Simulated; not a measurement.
This run on TmAs needs a look.

The input input.yaml:

```yaml
crystal:
  lattice:
    - [0.0, 2.74128, 2.8555]
    - [2.74128, 0.0, 2.8555]
    - [2.74128, 2.74128, 0.0]
  atoms:
    - { symbol: Tm, position: [0.0, 0.0, 0.0], spin: 2.0 }
    - { symbol: As, position: [0.5, 0.5, 0.5] }
hamiltonian:
  xc: pbe
  pseudopotentials: { kind: paw }
magnetization:
  spin_polarized: true
kpoints:
  mp_grid: { grid: [7, 7, 7] }
scf:
  occupations: { method: fermi_dirac, width: 0.05 }
  max_iter: 80
output:
  forces: true
  stress: true
  eigenvalues: true
ecutwfc: 0.3
```

Potentials or basis: built-in PAW.

Command:

```sh
$ dft run input.yaml --threads 2 --pin off --max-ram 5632MiB --backend cpu --events-out ev --progress --plain --runs-dir out
```

Output:

```text
Error: YAML parse error: error: line 23 column 1: unknown field `ecutwfc`, expected one of crystal, accuracy, basis, kpoints, hamiltonian, magnetization, projection, total_charge, correlation, batch, efield, external_charges, scf, relax, neb, saddle, md, ramp, phonons, dielectric, real_time, elastic, magnetic_configurations, gw, evaluate, workflow, output, checkpoint, execution
  --> <input>:23:1
   |
21 |   stress: true
22 |   eigenvalues: true
23 | ecutwfc: 0.3
   | ^ unknown field `ecutwfc`, expected one of crystal, accuracy, basis, kpoints, hamiltonian, magnetization, projection, total_charge, correlation, batch, efield, external_charges, scf, relax, neb, saddle, md, ramp, phonons, dielectric, real_time, elastic, magnetic_configurations, gw, evaluate, workflow, output, checkpoint, execution
```

What happened, and what is wrong with the input?

The program refused the input. The input holds a flaw that was put in on purpose: a keyword of another program (ecutwfc = 0.3).

Run time: the PBE single point behind this (2 atoms in its input) lasted 0.02 s of wall time on 2 threads of Arm Neoverse V2. The host was shared, so the time is rough. The program was a development build.
